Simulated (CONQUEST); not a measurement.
NbAl3:

```
Nb Al
1.0
     3.83397    0.00000    0.00000
     0.00000    3.83397    0.00000
     0.00000    0.00000    8.58490
Nb Al
2 6
Direct
  0.00000 0.00000 0.00000
  0.50000 0.50000 0.50000
  0.00000 0.50000 0.75000
  0.50000 0.00000 0.25000
  0.00000 0.50000 0.25000
  0.50000 0.00000 0.75000
  0.00000 0.00000 0.50000
  0.50000 0.50000 0.00000
```

The cell comes from a database or a generator and needn't be the stable form of this composition.

| Item | Value |
| --- | --- |
| Program | CONQUEST 1.3 |
| Task | single point |
| Functional | PBE |
| Potentials or basis | PseudoDojo NC PBE, DZP, grid cutoff 120 Ha |
| k mesh | 7 × 7 × 3 |
| Occupations | fermi-dirac, width 0.05 eV |
| Spin | no spin polarisation |

On this cell: pressure 2.0 GPa; largest force under 0.003 eV/Å; band gap on the k mesh none (metal or under the smearing width).

The same run follows on a disturbed copy (atoms moved at random, drawn with an rms of 0.05 Å):

```xyz
8
Lattice="3.8340 0.0000 0.0000 0.0000 3.8340 0.0000 0.0000 0.0000 8.5849" Properties=species:S:1:pos:R:3 pbc="T T T"
Nb    1.8836    1.9566    4.3113
Nb    3.8006    0.0396    0.0188
Al    0.1003    1.9719    6.4596
Al    2.0173    0.0549    2.1671
Al    0.0240    1.9186    2.1226
Al    1.9410    0.0016    6.4150
Al    0.0046    0.0717    4.3260
Al    1.9215    1.9887    0.0335
```

**Question.** What changes?

**Answer.** The energy (extrapolated to zero smearing) moves by +16.2 meV/atom; pressure 2.6 GPa; largest force 0.745 eV/Å; band gap on the k mesh none (metal or under the smearing width).

Forces in eV/Å, atoms in the order of the input:
```
Nb   0.680  0.186 -0.241
Nb   0.680  0.186 -0.241
Al  -0.691 -0.239  0.028
Al  -0.691 -0.239  0.028
Al   0.179  0.363  0.316
Al   0.179  0.363  0.316
Al  -0.178 -0.294 -0.090
Al  -0.178 -0.294 -0.090
```

Stress tensor (GPa, compression positive):
```
 2.31  0.32  0.29
 0.32  1.85 -0.21
 0.29 -0.21  3.54
```

Caveats: the box holds several primitive cells, so bands are folded and the points are those of the box's own zone; the basis of atomic orbitals isn't converged, which shifts pressures, moduli and gaps.

Of two timed runs behind this (PBE single point), the shorter took 2.9 min of wall time and the longer 3.2 min, on one thread of Intel Xeon Platinum 8259CL (Skylake/Cascade Lake). Launch command: `Conquest`. The hosts were shared with other jobs, which can slow a run.
